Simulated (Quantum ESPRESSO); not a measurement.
## TiW under changes of volume

One of the cells (16.055 Å³/atom); the others are scaled copies at fixed shape and fractional positions:

```
W Ti
1.0
     1.59373   -2.25463    0.00000
     1.59373    2.25463    0.00000
     0.00000    0.00000    4.46812
W Ti
1 1
Cartesian
  1.5937 0.0000 2.2341
  0.0000 0.0000 0.0000
```

The cell comes from a database or a generator and needn't be the stable form of this composition.

| Item | Value |
| --- | --- |
| Program | Quantum ESPRESSO 7.5 |
| Functional | r2SCAN |
| Potentials or basis | SG15 PBE 1.2 |
| Cutoff | 1020 eV |
| Density cutoff | 4082 eV |
| k mesh | 6 × 6 × 3 |
| Occupations | fermi-dirac, width 0.05 eV |
| Spin | no spin polarisation |

```csv
volume (Å³/atom),energy over the lowest point (meV/atom),pressure (GPa)
15.092,?,?
15.413,1.42,2.9
15.734,0.00,-1.3
16.055,6.67,-5.2
16.376,20.78,-8.8
16.697,41.73,-12.1
17.018,68.96,-15.1
```

Problem. What does the run at 15.092 Å³/atom give?

Solution. Energy over the lowest point 11.74 meV/atom; pressure 7.7 GPa.

Worked out: A Birch-Murnaghan fit of order 3 (a polynomial in V^(-2/3)) to the other rows has its minimum at 15.63 Å³/atom with B0 = V·E''(V) = 202 GPa and B' = 3.1 at fixed shape and positions, which overstates the stiffness. It gives 11.65 meV/atom at 15.092 Å³/atom, against the run's 11.74, and -dE/dV = 7.4 GPa, against 7.7.

Energies are extrapolated to zero smearing.

Caveats: all runs use coarse meshes; the potentials were made for another functional, which shifts forces and pressure.

Run times: 7 timed runs behind this (r2SCAN single point; inputs of 2 atoms) took 86 s to 1.8 min of wall time each (median 1.7 min), on 2 MPI ranks of Arm Neoverse V1. Launch command: `OMP_NUM_THREADS=1 mpirun -n 2 pw.x -nk 2 -in pw.in > pw.out`. The hosts were shared, so the times are rough.
